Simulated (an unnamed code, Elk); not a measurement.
# Spin–orbit splittings in BePd

```
CELL_PARAMETERS angstrom
2.81300 0.00000 0.00000
0.00000 2.81300 0.00000
0.00000 0.00000 2.81300
ATOMIC_POSITIONS crystal
Be 0.00000 0.00000 0.00000
Pd 0.50000 0.50000 0.50000
```

Atom numbers follow the list: Be1, Pd2.

The cell is COD entry 9008808, as deposited and not checked against the literature; nothing was relaxed.

Spin polarisation is left out, and whether a magnetic state lies lower isn't shown here.

All numbers are computed: DFT, PBE, all-electron APW+lo, Dirac cores, scalar-relativistic bands (Elk 11.2.3 with local patches); DFT, PBE, all-electron APW+lo, Dirac cores, scalar-relativistic bands with second-variational spin-orbit coupling (Elk 11.2.3 with local patches).

Settings: a Γ-centred 12×12×12 k mesh, Fermi–Dirac smearing of 0.0544 eV, R·Kmax = 8 on the mean sphere radius, lmax = 10, no spin polarisation; the unnamed code's LAPW agrees with Elk's plain run of this crystal in finding no gap (where the two part, Elk's levels and gaps are left out).

Levels between -8 and 5 eV, each run counted from its own valence-band top where it has a gap, else its Fermi level. Scalar levels are listed once for both spins; with the coupling every spinor state is counted. Levels near the edges of the range can cross them.

Q: At Γ (0.000, 0.000, 0.000) the scalar-relativistic levels are -5.59 (×2), -2.34 (×3). What are they with spin–orbit coupling?

A: -5.62 (×4), -2.44 (×4), -2.14 (×2).

Q: At X (0.000, 0.500, 0.000) the scalar-relativistic levels are -7.01, -5.11, -4.72, -3.89 (×2), -2.20, -0.02. What are they with spin–orbit coupling?

A: -7.02 (×2), -5.14 (×2), -4.72 (×2), -3.99 (×2), -3.81 (×2), -2.19 (×2), -0.02 (×2).

Q: At R (0.500, 0.500, 0.500) the scalar-relativistic levels are -6.40 (×3), -1.23 (×2), 4.75. What are they with spin–orbit coupling?

A: -6.48 (×4), -6.30 (×2), -1.23 (×4), 4.75 (×2).

Wall times with 2 atoms in the input: unnamed code, 18 s, on one thread (processor not recorded). The unnamed code was a development build.
